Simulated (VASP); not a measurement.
The system is CoO2.

```
Co O
1.0
     2.82080    0.00000    0.00000
    -1.41040    2.44288    0.00000
     0.00000    0.00000    4.24030
Co O
1 2
Direct
  0.00000 0.00000 0.00000
  0.66667 0.33333 0.80000
  0.33333 0.66667 0.20000
```

```yaml
Program: VASP 6.6.1
Task: single point
Functional: PBE
Potentials_or_basis: VASP PAW PBE potentials, release 64 (Co, O)
Cutoff: 520 eV
k_mesh: 11 × 11 × 6
Occupations: fermi-dirac, width 0.05 eV
Spin: collinear spin, ferromagnetic start
Starting_moments: "[2.0, 0.0, 0.0] μB"
```

On this cell: pressure 13.5 GPa; largest force 1.408 eV/Å; net moment 0.66 μB per cell; site moments Co +0.48; O +0.08 μB; band gap on the k mesh none (metal or under the smearing width).

The same run follows on a disturbed copy (atoms moved at random, drawn with an rms of 0.05 Å):

```
Co O
1.0
     2.82080    0.00000    0.00000
    -1.41040    2.44288    0.00000
     0.00000    0.00000    4.24030
Co O
1 2
Cartesian
  -0.0107 0.0310 0.0420
  1.4211 0.7946 3.3626
  0.1031 1.6446 0.8747
```

Task: What does the disturbed cell give?

Result: The energy (extrapolated to zero smearing) moves by +20.4 meV/atom; pressure 11.2 GPa; largest force 2.217 eV/Å; net moment 0.75 μB per cell; site moments Co +0.55; O +0.06, +0.11 μB; band gap on the k mesh none (metal or under the smearing width).

Forces on the atoms (eV/Å):
```
Co   1.715 -0.488 -0.911
O   -0.093  0.546 -0.599
O   -1.622 -0.059  1.510
```

Stress tensor (GPa, compression positive):
```
11.15  3.29 -6.82
 3.29  9.49 -2.99
-6.82 -2.99 12.82
```

Caveats: a cell with one magnetic atom can't hold antiferromagnetic order, which such compounds often take; semilocal functionals often make such compounds metallic where correlation or magnetic order opens a gap, which also shifts bond lengths; forces of over 1 eV/Å show positions far from the minimum, so gaps and moduli don't describe the material at rest (some runs).

Timing: of two timed runs behind this (PBE single point; inputs of 3 atoms), the shorter needed 63 s of wall time and the longer 4.6 min, on one MPI rank of Intel Xeon Platinum 8488C (Sapphire Rapids). Launch command: `mpirun -np 1 vasp_std > vasp.out`. The hosts were shared, so the times are rough.
